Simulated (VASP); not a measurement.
# Cs2SnI6 (Fm-3m) in VASP: a series of runs

The runs below take Cs2SnI6 through single point, relaxation of cell and atoms, with BLYP.

All numbers are computed with VASP 6.6.1; they aren't measurements. Logs are shortened: lines on timing, memory, paths and dates and some standing lists are left out, and cuts for length are marked.

## Step 1: The cell of the first run

The structure is cubic, space group Fm-3m (No. 225). Conventional cell: a = 12.537 Å, b = 12.537 Å, c = 12.537 Å, α = 90.00°, β = 90.00°, γ = 90.00°. Within 5.8 Å of Cs (site symmetry -43m) lie 12 I at 4.44 Å and 4 Sn at 5.43 Å. Sn (site symmetry m-3m) has 6 I at 2.98 Å within 3.9 Å. I (site symmetry 4mm) has 1 Sn at 2.98 Å within 3.9 Å.

## Step 2: Single point, BLYP

Input file INCAR:

```
  PREC = Accurate
  ENCUT = 500
  EDIFF = 1E-6
  ISMEAR = 0
  SIGMA = 0.1
  LREAL = F
  LASPH = T
  NELM = 120
  ALGO = Normal
  ISIF = 2
  LWAVE = F
  LCHARG = T
  GGA = B5
  ALDAX = 1.0
  AGGAX = 1.0
  AGGAC = 1.0
  ALDAC = 0.0
  LELF = T
  LVHAR = T
  NBANDS = 47
  GGA_COMPAT = F
```

Input file KPOINTS:

```
Automatic mesh
0
Gamma
  6 6 6
```

Input file POSCAR:

```
Cs2SnI6
1.0
    0.0000000000      6.2685268550      6.2685268550
    6.2685268550      0.0000000000      6.2685268550
    6.2685268550      6.2685268550      0.0000000000
Cs Sn I
2 1 6
Direct
    0.2500000000      0.2500000000      0.2500000000
    0.7500000000      0.7500000000      0.7500000000
    0.0000000000      0.0000000000      0.0000000000
    0.7625962910      0.2374037090      0.2374037090
    0.2374037090      0.7625962910      0.2374037090
    0.2374037090      0.7625962910      0.7625962910
    0.7625962910      0.2374037090      0.7625962910
    0.2374037090      0.2374037090      0.7625962910
    0.7625962910      0.7625962910      0.2374037090
```

Potentials or basis: VASP PAW PBE potentials, release 64 (Cs_sv, Sn_d, I).

Started as:

```
> cat potpaw_PBE.64/Cs_sv/POTCAR potpaw_PBE.64/Sn_d/POTCAR potpaw_PBE.64/I/POTCAR > POTCAR
> mpirun -np 1 vasp_std > vasp.out
```

OUTCAR:

```text
PREC = Accurate
   ENCUT = 500
   EDIFF = 1E-6
   ISMEAR = 0
   LREAL = F
   LASPH = T
   NELM = 120
   ISIF = 2
   GGA = B5

 ion  position               nearest neighbor table
   1  0.250  0.250  0.250-
   2  0.750  0.750  0.750-
   3  0.000  0.000  0.000-   4 2.98   5 2.98   6 2.98   7 2.98   8 2.98   9 2.98
   4  0.763  0.237  0.237-   3 2.98
   5  0.237  0.763  0.237-   3 2.98
   6  0.237  0.763  0.763-   3 2.98
   7  0.763  0.237  0.763-   3 2.98
   8  0.237  0.237  0.763-   3 2.98
   9  0.763  0.763  0.237-   3 2.98

  LATTYP: Found a face centered cubic cell.
 ALAT       =    12.5370537100

  Lattice vectors:

 A1 = (   0.0000000000,   6.2685268550,   6.2685268550)
 A2 = (   6.2685268550,   0.0000000000,   6.2685268550)
 A3 = (   6.2685268550,   6.2685268550,   0.0000000000)

Analysis of symmetry for initial positions (statically):
=====================================================================
 Subroutine PRICEL returns:
 Original cell was already a primitive cell.

 Routine SETGRP: Setting up the symmetry group for a
 face centered cubic supercell.

 Subroutine GETGRP returns: Found 48 space group operations
 (whereof 48 operations were pure point group operations)
 out of a pool of 48 trial point group operations.

The static configuration has the point symmetry O_h .

Analysis of symmetry for dynamics (positions and initial velocities):
=====================================================================
 Subroutine PRICEL returns:
 Original cell was already a primitive cell.

 Routine SETGRP: Setting up the symmetry group for a
 face centered cubic supercell.

 Subroutine GETGRP returns: Found 48 space group operations
 (whereof 48 operations were pure point group operations)
 out of a pool of 48 trial point group operations.

The dynamic configuration has the point symmetry O_h .

 Subroutine INISYM returns: Found 48 space group operations
 (whereof 48 operations are pure point group operations),
 and found     1 'primitive' translations

----------------------------------------------------------------------------------------

                                     Primitive cell

  volume of cell :     492.6364

  direct lattice vectors                    reciprocal lattice vectors
     0.000000000  6.268526855  6.268526855    -0.079763557  0.079763557  0.079763557
     6.268526855  0.000000000  6.268526855     0.079763557 -0.079763557  0.079763557
     6.268526855  6.268526855  0.000000000     0.079763557  0.079763557 -0.079763557

  length of vectors
     8.865035694  8.865035694  8.865035694     0.138154534  0.138154534  0.138154534

  position of ions in fractional coordinates (direct lattice)
     0.250000000  0.250000000  0.250000000
     0.750000000  0.750000000  0.750000000
     0.000000000  0.000000000  0.000000000
     0.762596291  0.237403709  0.237403709
     0.237403709  0.762596291  0.237403709
     0.237403709  0.762596291  0.762596291
     0.762596291  0.237403709  0.762596291
     0.237403709  0.237403709  0.762596291
     0.762596291  0.762596291  0.237403709

  ion indices of the primitive-cell ions
   primitive index   ion index
                 1           1
                 2           2
                 3           3
                 4           4
                 5           5
                 6           6
                 7           7
                 8           8
                 9           9

----------------------------------------------------------------------------------------

 KPOINTS: Automatic mesh

Automatic generation of k-mesh.
 Grid dimensions read from file:
 generate k-points for:    6    6    6

 Generating k-lattice:

  Cartesian coordinates                     Fractional coordinates (reciprocal lattice)
    -0.013293926  0.013293926  0.013293926     0.166666667  0.000000000  0.000000000
     0.013293926 -0.013293926  0.013293926     0.000000000  0.166666667  0.000000000
     0.013293926  0.013293926 -0.013293926     0.000000000  0.000000000  0.166666667

  Length of vectors
     0.023025756  0.023025756  0.023025756

  Shift w.r.t. Gamma in fractional coordinates (k-lattice)
     0.000000000  0.000000000  0.000000000

 Subroutine IBZKPT returns following result:
 ===========================================

 Found     16 irreducible k-points:

 Following reciprocal coordinates:
            Coordinates               Weight
  0.000000  0.000000  0.000000      1.000000
  0.166667  0.000000  0.000000      8.000000
  0.333333  0.000000  0.000000      8.000000
  0.500000  0.000000  0.000000      4.000000
  0.166667  0.166667  0.000000      6.000000
  0.333333  0.166667  0.000000     24.000000
[... 8 lines left out ...]
 -0.333333  0.333333  0.166667     24.000000
 -0.333333  0.500000  0.166667     12.000000
   k-points           NKPTS =     16   k-points in BZ     NKDIM =     16   number of bands    NBANDS=     47
   number of dos      NEDOS =    301   number of ions     NIONS =      9
   total plane-waves  NPLWV = 343000
   dimension x,y,z NGX =    70 NGY =   70 NGZ =   70
   dimension x,y,z NGXF=   140 NGYF=  140 NGZF=  140
   ions per type =               2   1   6
   NGX,Y,Z   is equivalent  to a cutoff of  13.13, 13.13, 13.13 a.u.
   NGXF,Y,Z  is equivalent  to a cutoff of  26.25, 26.25, 26.25 a.u.
 SYSTEM =  unknown system
   PREC   = accura    normal or accurate (medium, high low for compatibility)
   ISTART =      0    job   : 0-new  1-cont  2-samecut
   ICHARG =      2    charge: 1-file 2-atom 10-const
   ISPIN  =      1    spin polarized calculation?
   LNONCOLLINEAR =      F non collinear calculations
   LSORBIT =      F    spin-orbit coupling
   LASPH  =      T    aspherical Exc in radial PAW
   ENCUT  =  500.0 eV  36.75 Ry    6.06 a.u.  16.16 16.16 16.16*2*pi/ulx,y,z
   NELM   =    120;   NELMIN=  2; NELMDL= -5     # of ELM steps
   EDIFF  = 0.1E-05   stopping-criterion for ELM
   LREAL  =      F    real-space projection
   EDIFFG = 0.1E-04   stopping-criterion for IOM
   NSW    =      0    number of steps for IOM
   IBRION =     -1    ionic relax: 0-MD 1-quasi-New 2-CG
   NFREE  =      0    steps in history (QN), initial steepest desc. (CG)
   ISIF   =      2    stress and relaxation
   ISYM   =      2    0-nonsym 1-usesym 2-fastsym
   POTIM  = 0.5000    time-step for ionic-motion
   TEBEG  =    0.0;   TEEND  =   0.0 temperature during run
   PSTRESS=    0.0 pullay stress
   NELECT =      74.0000    total number of electrons
   NUPDOWN=      -1.0000    fix difference up-down
   EMIN   =  10.00;   EMAX   =-10.00  energy-range for DOS
   EFERMI =   0.00;   METHOD = LEGACY
   ISMEAR =     0;   SIGMA  =   0.10  broadening in eV -4-tet -1-fermi 0-gaus
   EFERMI_NEDOS =   21; number of points for ismear=-14 and -15
   IALGO  =     38    algorithm
   IMIX   =      4    mixing-type and parameters
     AMIX     =   0.40;   BMIX     =  1.00
     AMIX_MAG =   1.60;   BMIX_MAG =  1.00
  volume/ion in A,a.u.               =      54.74       369.39
  Fermi-wavevector in a.u.,A,eV,Ry     =   0.870248  1.644531 10.304132  0.757332
  Thomas-Fermi vector in A             =   1.989187
   LORBIT       =      0    0 simple, 1 ext, 2 COOP (PROOUT), +10 PAW based schemes
   GGA     = B5    functional components
   LHFCALC =     F    Hartree Fock is set to
   AEXX    =    0.0000 exact exchange contribution
   IVDW    =     0    specifies the selected vdW correction
   LEPSILON=     F    determine dielectric tensor
   LRPA    =     F    only Hartree local field effects (RPA)
 non-spin polarized calculation
 Gauss-broadening in eV      SIGMA  =   0.10
  energy-cutoff  :      500.00
  volume of cell :      492.64
 maximum number of plane-waves:     12563
 NGX is ok and might be reduce to    70
   NGX = 33   NGY = 33   NGZ = 33

 number of electron      74.0000006 magnetization

 Free energy of the ion-electron system (eV)
  ---------------------------------------------------
  ext. energy  EPLUGINS =         0.00000000
  ---------------------------------------------------
  free energy    TOTEN  =       -19.86953720 eV

  energy without entropy =      -19.86918515  energy(sigma->0) =      -19.86936118

 E-fermi :   0.7778     XC(G=0):  -6.6150

 val. band max:        0.5985010995   @ k =   0.0000   0.0000   0.0000
 cond. band min:       0.8646004166   @ k =   0.0000   0.0000   0.0000
 fundamental gap:      0.2660993171
 Fermi energy:         0.7777793535

 k-point     1 :       0.0000    0.0000    0.0000
  band No.  band energies     occupation
      1     -20.6891      2.00000
      2     -20.6891      2.00000
      3     -20.6519      2.00000
      4     -20.6519      2.00000
      5     -20.6519      2.00000
      6     -20.0356      2.00000
[... 39 lines left out ...]
     46       6.0778      0.00000
     47       6.0778      0.00000

 k-point     2 :       0.1667    0.0000    0.0000
  band No.  band energies     occupation
      1     -20.6891      2.00000
      2     -20.6891      2.00000
      3     -20.6519      2.00000
      4     -20.6519      2.00000
      5     -20.6519      2.00000
      6     -20.0355      2.00000
[... 39 lines left out ...]
     46       6.2044      0.00000
     47       6.2148      0.00000

 k-point     3 :       0.3333    0.0000    0.0000
  band No.  band energies     occupation
      1     -20.6891      2.00000
      2     -20.6891      2.00000
      3     -20.6519      2.00000
      4     -20.6519      2.00000
      5     -20.6519      2.00000
      6     -20.0353      2.00000
[... 39 lines left out ...]
     46       6.4746      0.00000
     47       6.4788      0.00000

 k-point     4 :       0.5000    0.0000    0.0000
  band No.  band energies     occupation
      1     -20.6891      2.00000
      2     -20.6891      2.00000
      3     -20.6519      2.00000
      4     -20.6519      2.00000
      5     -20.6519      2.00000
      6     -20.0351      2.00000
[... 539 lines left out ...]
     46       6.5107      0.00000
     47       6.5375      0.00000

 k-point    15 :      -0.3333    0.3333    0.1667
  band No.  band energies     occupation
      1     -20.6891      2.00000
      2     -20.6891      2.00000
      3     -20.6519      2.00000
      4     -20.6519      2.00000
      5     -20.6519      2.00000
      6     -20.0351      2.00000
[... 39 lines left out ...]
     46       6.5482      0.00000
     47       6.7176      0.00000

 k-point    16 :      -0.3333    0.5000    0.1667
  band No.  band energies     occupation
      1     -20.6891      2.00000
      2     -20.6891      2.00000
      3     -20.6519      2.00000
      4     -20.6519      2.00000
      5     -20.6519      2.00000
      6     -20.0352      2.00000
[... 39 lines left out ...]
     46       6.6181      0.00000
     47       6.6447      0.00000

------------------------ aborting loop because EDIFF is reached ----------------------------------------

  FORCE on cell =-STRESS in cart. coord.  units (eV):
  Direction    XX          YY          ZZ          XY          YZ          ZX
  --------------------------------------------------------------------------------------
  -------------------------------------------------------------------------------------
  Total        0.1683687      0.1683687      0.1683687      0.0000000      0.0000000     -0.0000000
  in kB        0.5475772      0.5475772      0.5475772      0.0000000      0.0000000     -0.0000000
  external PRESSURE =       0.5475772 kB  Pullay stress =       0.0000000 kB

 VOLUME and BASIS-vectors are now :
 -----------------------------------------------------------------------------
  energy-cutoff  :      500.00
  volume of cell :      492.64
      direct lattice vectors                 reciprocal lattice vectors
     0.000000000  6.268526855  6.268526855    -0.079763557  0.079763557  0.079763557
     6.268526855  0.000000000  6.268526855     0.079763557 -0.079763557  0.079763557
     6.268526855  6.268526855  0.000000000     0.079763557  0.079763557 -0.079763557

 POSITION                                       TOTAL-FORCE (eV/Angst)
 -----------------------------------------------------------------------------------
      3.13426      3.13426      3.13426        -0.000000     -0.000000      0.000000
      9.40279      9.40279      9.40279         0.000000      0.000000      0.000000
      0.00000      0.00000      0.00000         0.000000     -0.000000      0.000000
      2.97634      6.26853      6.26853         0.007840     -0.000000      0.000000
      6.26853      2.97634      6.26853         0.000000      0.007840      0.000000
      9.56071      6.26853      6.26853        -0.007840     -0.000000      0.000000
      6.26853      9.56071      6.26853         0.000000     -0.007840      0.000000
      6.26853      6.26853      2.97634         0.000000     -0.000000      0.007840
      6.26853      6.26853      9.56071         0.000000     -0.000000     -0.007840
 -----------------------------------------------------------------------------------
    total drift:                                0.000000     -0.000000     -0.000000

  FREE ENERGIE OF THE ION-ELECTRON SYSTEM (eV)
  ---------------------------------------------------
  free  energy   TOTEN  =       -19.8695372041 eV

  energy  without entropy=      -19.8691851460  energy(sigma->0) =      -19.86936118
```

Wall time 7.1 min (1 thread of Intel Xeon 6975P-C (Granite Rapids), shared host); peak memory 0.89 GiB.

What came out:

```
Free energy            : -19.8695 eV
Pressure               : 0.1 GPa
Largest force          : 0.008 eV/Å
Band gap on the k mesh : 0.27 eV, direct
```

Forces in eV/Å, atoms in the order of the input:
```
Cs   0.000  0.000  0.000
Cs   0.000  0.000  0.000
Sn   0.000  0.000  0.000
I    0.008  0.000  0.000
I    0.000  0.008  0.000
I   -0.008  0.000  0.000
I    0.000 -0.008  0.000
I    0.000  0.000  0.008
I    0.000  0.000 -0.008
```

Levels at points of the mesh, in eV from the valence-band top:
```csv
k point,band 35,band 36,band 37,band 38,band 39,band 40
"(0.00, 0.00, 0.00)",0.00,0.00,0.00,0.27,3.94,3.98
"(0.50, 0.00, 0.00)",-0.20,-0.20,-0.20,0.85,3.60,4.65
"(0.50, 0.50, 0.00)",-0.51,-0.51,-0.02,1.02,4.32,4.32
```

Caveat: the PAW data sets were made with another functional, which shifts forces and pressure a little; spin-orbit coupling is left out, which moves the levels of the heavy elements.

## Step 3: Relaxation of cell and atoms, BLYP

This run uses another cell than the first one, of 43.67 Å³/atom, 0.798 times its volume.

Input file INCAR:

```
SYSTEM = Cs2SnI6
AGGAC = 1.0
AGGAX = 1.0
ALDAC = 0.0
ALDAX = 1.0
ALGO = Normal
EDIFF = 1E-7
EDIFFG = -0.005
ENCUT = 500
GGA = B5
GGA_COMPAT = .FALSE.
IBRION = 2
ISIF = 3
ISMEAR = 0
LASPH = .TRUE.
LCHARG = .FALSE.
LREAL = .FALSE.
LWAVE = .FALSE.
NELM = 120
NELMIN = 4
NSW = 80
PREC = Accurate
SIGMA = 0.1
```

Input file KPOINTS:

```
k-points
0
G
  6 6 6
  0 0 0
```

Input file POSCAR:

```
Cs2SnI6
1.0
    0.0000000000      5.8138000000      5.8138000000
    5.8138000000      0.0000000000      5.8138000000
    5.8138000000      5.8138000000      0.0000000000
Cs Sn I
2 1 6
Direct
    0.2500000000      0.2500000000      0.2500000000
    0.7500000000      0.7500000000      0.7500000000
    0.0000000000      0.0000000000      0.0000000000
    0.7546400000      0.2453600000      0.2453600000
    0.2453600000      0.7546400000      0.2453600000
    0.2453600000      0.7546400000      0.7546400000
    0.7546400000      0.2453600000      0.7546400000
    0.2453600000      0.2453600000      0.7546400000
    0.7546400000      0.7546400000      0.2453600000
```

Potentials or basis: VASP PAW PBE potentials, release 64 (Cs_sv, Sn_d, I).

Started as:

```
> cat potpaw_PBE.64/Cs_sv/POTCAR potpaw_PBE.64/Sn_d/POTCAR potpaw_PBE.64/I/POTCAR > POTCAR
> mpirun -np 1 vasp_std > vasp.out
```

Run time: 68 min. Hardware: 1 thread of AMD EPYC 7R13 (Zen 3), shared host; peak memory 0.65 GiB.

Results (log left out):

| Item | Value |
| --- | --- |
| Free energy | -19.8653 eV |
| Relaxed volume | 55.16 Å³/atom |
| Relaxed cell | a = 8.888 Å, b = 8.888 Å, c = 8.888 Å, α = 60.00°, β = 60.00°, γ = 60.00° |
| Space group after relaxing (to 0.05 Å) | Fm-3m (No. 225) |
| Energy gained by relaxing | 79.2 meV/atom |
| Ionic steps | 12 |
| Pressure after relaxing | 0.0 GPa |
| Largest force after relaxing | 0.005 eV/Å |
| Band gap on the k mesh | 0.27 eV, direct |

Forces on the atoms (eV/Å):
```
Cs   0.000  0.000  0.000
Cs   0.000  0.000  0.000
Sn   0.000  0.000  0.000
I   -0.005  0.000  0.000
I    0.000 -0.005  0.000
I    0.005  0.000  0.000
I    0.000  0.005  0.000
I    0.000  0.000 -0.005
I    0.000  0.000  0.005
```

Step by step:
```tsv
step	energy change (eV)	largest force (eV/Å)	pressure (GPa)	volume (Å³)
1	0.0000	0.5560	3.38	393.02
2	-0.5906	0.2057	0.34	447.85
3	-0.5958	0.2690	0.09	455.43
4	-0.5959	0.2587	0.13	454.12
5	-0.6170	0.2341	0.11	457.61
6	-0.6670	0.1570	0.07	468.17
7	-0.7110	0.0099	0.09	489.79
8	-0.7115	0.0297	0.10	492.29
9	-0.7114	0.0444	-0.11	500.58
10	-0.7128	0.0079	0.00	496.37
11	-0.7128	0.0060	0.00	496.16
12	-0.7128	0.0047	0.00	496.43
```

Final structure:
```cif
data_structure
_symmetry_space_group_name_H-M 'P 1'
_symmetry_Int_Tables_number 1
_cell_length_a 8.8877
_cell_length_b 8.8877
_cell_length_c 8.8877
_cell_angle_alpha 60.000
_cell_angle_beta 60.000
_cell_angle_gamma 60.000
_cell_volume 496.43
loop_
_atom_site_label
_atom_site_type_symbol
_atom_site_fract_x
_atom_site_fract_y
_atom_site_fract_z
_atom_site_occupancy
Cs1 Cs 0.25000 0.25000 0.25000 1
Cs2 Cs 0.75000 0.75000 0.75000 1
Sn1 Sn 0.00000 0.00000 0.00000 1
I1 I 0.76293 0.23707 0.23707 1
I2 I 0.23707 0.76293 0.23707 1
I3 I 0.23707 0.76293 0.76293 1
I4 I 0.76293 0.23707 0.76293 1
I5 I 0.23707 0.23707 0.76293 1
I6 I 0.76293 0.76293 0.23707 1
```

Levels at points of the mesh, in eV from the valence-band top:
| k point | band 33 | band 34 | band 35 | band 36 | band 37 | band 38 | band 39 | band 40 | band 41 | band 42 |
| --- | --- | --- | --- | --- | --- | --- | --- | --- | --- | --- |
| (0.00, 0.00, 0.00) | -0.40 | -0.40 | 0.00 | 0.00 | 0.00 | 0.27 | 3.93 | 3.98 | 3.98 | 3.98 |
| (0.50, 0.00, 0.00) | -0.38 | -0.38 | -0.20 | -0.20 | -0.19 | 0.84 | 3.60 | 4.64 | 4.64 | 4.93 |
| (0.50, 0.50, 0.00) | -0.52 | -0.52 | -0.50 | -0.50 | -0.02 | 1.01 | 4.31 | 4.31 | 4.50 | 5.43 |

Caveat: the volume moved by over 15 % at a fixed basis, so the end points are rough; the PAW data sets were made with another functional, which shifts forces and pressure a little; spin-orbit coupling is left out, which moves the levels of the heavy elements; the volume moved by +26 % from the deposited cell, more than functionals usually miss. A k mesh can miss the band edges.
